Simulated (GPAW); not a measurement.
The system is SnO2 (Cassiterite).

```
Sn O
1.0
     4.73800    0.00000    0.00000
     0.00000    4.73800    0.00000
     0.00000    0.00000    3.18650
Sn O
2 4
Direct
  0.50000 0.50000 0.50000
  0.00000 0.00000 0.00000
  0.80710 0.19290 0.50000
  0.19290 0.80710 0.50000
  0.30710 0.30710 0.00000
  0.69290 0.69290 0.00000
```

```yaml
Program: GPAW 26.7.0
Task: relaxation of cell and atoms
Functional: AM05
Potentials_or_basis: PAW data sets generated in the run's folder for this functional
Cutoff: 800 eV
Basis: pw
k_mesh: 4 × 4 × 5
Occupations: fermi-dirac, width 0.05 eV
Spin: no spin polarisation
```

At the start: pressure 3.6 GPa; volume 11.92 Å³/atom.

Problem. Where does the relaxation end?

Solution. Over 8 steps the energy falls by 2.6 meV/atom and the volume is 12.12 Å³/atom (+1.6 %); space group P4_2/mnm (No. 136, to 0.05 Å).

Step by step:
| step | energy change (eV) | largest force (eV/Å) | pressure (GPa) | volume (Å³) |
| --- | --- | --- | --- | --- |
| 1 | 0.0000 | 0.1705 | 3.60 | 71.53 |
| 2 | -0.0043 | 0.1060 | 3.09 | 71.67 |
| 3 | -0.0126 | 0.0905 | 1.18 | 72.23 |
| 4 | -0.0136 | 0.0922 | 0.80 | 72.37 |
| 5 | -0.0155 | 0.0408 | -0.03 | 72.70 |
| 6 | -0.0157 | 0.0092 | -0.06 | 72.73 |
| 7 | -0.0158 | 0.0029 | -0.01 | 72.72 |
| 8 | -0.0158 | 0.0066 | 0.02 | 72.71 |

Final structure:
```
CELL_PARAMETERS angstrom
4.76358 0.00000 0.00000
0.00000 4.76358 0.00000
0.00000 0.00000 3.20425
ATOMIC_POSITIONS crystal
Sn 0.50000 0.50000 0.50000
Sn 0.00000 0.00000 0.00000
O 0.80643 0.19357 0.50000
O 0.19357 0.80643 0.50000
O 0.30643 0.30643 0.00000
O 0.69357 0.69357 0.00000
```

Caveat: the k mesh is coarse; the real-space grid changes only in steps as the cell moves.

Run time: the AM05 cell relaxation behind this (6 atoms in its input) needed 4.2 min of wall time on one thread of AMD EPYC 7R43 (Zen 3). The host was shared with other jobs.
